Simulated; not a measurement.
Runs of the program on SbAs. It takes space group R3m (No. 160, trigonal). The conventional cell has a = 4.065 Å, b = 4.065 Å, c = 11.150 Å, α = 90.00°, β = 90.00°, γ = 120.00°. Around Sb (site symmetry 3m) lie 3 As at 2.73 Å. Around As (site symmetry 3m) lie 3 Sb at 2.73 Å. The cell is a database's computed one.

```tsv
potentials or basis	cutoff (eV)	V0 of scaled cells (Å³/atom)	B0 (GPa)
built-in PAW earlier set	550	25.87	66
PseudoDojo stringent	1415	(a)	66
PseudoDojo standard	1143	25.87	66
built-in PAW	420	25.87	66
JTH PAW	1950	25.88	66
```

Alike in all rows: task equation of state; level PBEsol; no spin polarisation; cell as given; k mesh 8 × 8 × 8; smearing fermi-dirac 0.05 eV.

Question: Estimate the missing entries.

Answer: (a) 25.91.

Caveats: the cell was scaled at fixed shape and fractional positions, which overstates the stiffness of a crystal with free parameters, most of all of layers and chains.

Cost: 5 timed runs behind this (PBEsol equation of state; inputs of 2 atoms) took 19 s to 2.9 min of wall time each (median 64 s), on 2 threads of Arm Neoverse V2. The hosts were shared, so the times are rough. The program was a development build.
